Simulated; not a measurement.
The system is NaFeO2.

```xyz
4
Lattice="1.5090 0.8712 5.3371 -1.5090 0.8712 5.3371 0.0000 -1.7424 5.3371" Properties=species:S:1:pos:R:3 pbc="T T T"
Fe    0.0000    0.0000    8.0056
Na    0.0000    0.0000    0.0000
O     0.0000    0.0000    3.7604
O     0.0000    0.0000   12.2508
```

The cell is a database's computed one.

Base run:

- Program: an electronic-structure code
- Functional: RPBE
- Potentials or basis: built-in PAW
- Cutoff: 420 eV (not typed: the program's choice for these potentials)
- k mesh: 10 × 10 × 10
- Occupations: gaussian, width 0.05 eV
- Spin: collinear spin, ferromagnetic start
- Starting moments: [3.0, 0.0, 0.0, 0.0] μB

Its results: band gap on the k mesh none (metal or under the smearing width); pressure 10.6 GPa; net moment 4.97 μB per cell; site moments Fe +3.83; Na +0.01; O +0.38 μB.

Problem. After a change of settings the same cell gave: band gap on the k mesh 0.87 eV, indirect (least direct gap 1.03 eV); pressure 0.3 GPa; net moment 5.00 μB per cell; site moments Fe +3.96; Na +0.01; O +0.36 μB. Which change was it?
A. functional from RPBE to r2SCAN; cutoff from 420 eV (not typed: the program's choice for these potentials) to 500 eV (not typed: the program's choice for these potentials); occupations from gaussian, width 0.05 eV to fermi-dirac, width 0.05 eV
B. functional from RPBE to BLYP; occupations from gaussian, width 0.05 eV to fermi-dirac, width 0.05 eV
C. functional from RPBE to revPBE; occupations from gaussian, width 0.05 eV to fermi-dirac, width 0.05 eV
D. functional from RPBE to LDA; occupations from gaussian, width 0.05 eV to gaussian, width 0.02 eV

Solution. A.

Caveats: a cell with one magnetic atom can't hold antiferromagnetic order, which such compounds often take; the PAW data sets come from PBE, with cores solved anew for the run's functional, which leaves a small shift of forces and pressure; semilocal functionals often make such compounds metallic where correlation or magnetic order opens a gap, which also shifts bond lengths (some runs); the magnetic or orbital state may not be the lowest (some runs).

Runs at the PBE level aren't shown here.

Wall times with 4 atoms in the input: revPBE band structure, 5.5 s; RPBE single point, 6 s; LDA single point, 11 s; BLYP band structure, 23 s; r2SCAN band structure, 42 s. They ran on 2 threads of various AMD EPYC and Intel Xeon processors. Launch command: `dft run input.yaml --threads 2 --pin off --max-ram 5632MiB --backend cpu --events-out ev --progress --plain --runs-dir out`. The times give a sense of scale, and aren't a controlled comparison. The hosts were shared with other jobs. The program was a development build.
